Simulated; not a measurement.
# ZnCdSe$_{2}$: from a migration barrier to a jump rate

The calculation used an electronic-structure code, DFT PBEsol, scalar-relativistic, plane waves, PAW. Settings: plane waves to 420 eV, k-mesh 4×4×4 (Γ-centred), Gaussian smearing 0.05 eV. No spin polarisation.

In a supercell of 16 sites an atom of Se jumps into a neighbouring Se vacancy, a = 3.96 Å from site to site in the perfect crystal, with a cell charge of +2 (uniform background, no finite-size correction). A nudged elastic band with 1 inner image puts the highest image 1.133 eV above the start and 1.133 eV above the end. No image climbed, so the top of the path can lie higher. Take it as the barrier; the order of the saddle wasn't checked, and the cell is small.

**Question.** With an assumed attempt frequency of 10¹³ s⁻¹, how often does the jump happen, and how fast does the vacancy diffuse?

**Answer.** Transition-state theory gives Γ = ν exp(−E/k_BT), and one such jump direction contributes Γa²/6 to the vacancy's diffusion coefficient averaged over directions:

```
T (K) E/k_BT      Γ (1/s)  Γa²/6 (cm²/s)
  300    43.8  9.3 × 10^-7   2.4 × 10^-22
  600    21.9   3.1 × 10^3   8.0 × 10^-13
 1000    13.1   2.0 × 10^7    5.1 × 10^-9
 1500     8.8   1.6 × 10^9    4.1 × 10^-7
```

The rate reaches one jump a second at T = E/(k_B ln 10¹³) = 439 K. The number of equivalent jumps multiplies D if they link up through the crystal; a hop between two sites alone gives no long-range diffusion, which then waits on a higher barrier. In either case the atoms' own diffusion carries the vacancy concentration and a correlation factor besides. Rows above the melting point are formal, and so are rows where E/k_BT falls under about 3, since the theory needs rare jumps.

**Question.** How much does an error of 0.1 eV in the barrier matter?

**Answer.** It multiplies the rate by exp(0.1 eV/k_BT): 48 at 300 K and 3.2 at 1000 K, more than the usual doubt about ν at low temperature.

Cost: 1 run of about 53 core-minutes, on AMD EPYC 7R43 (Zen 3) (shared hosts).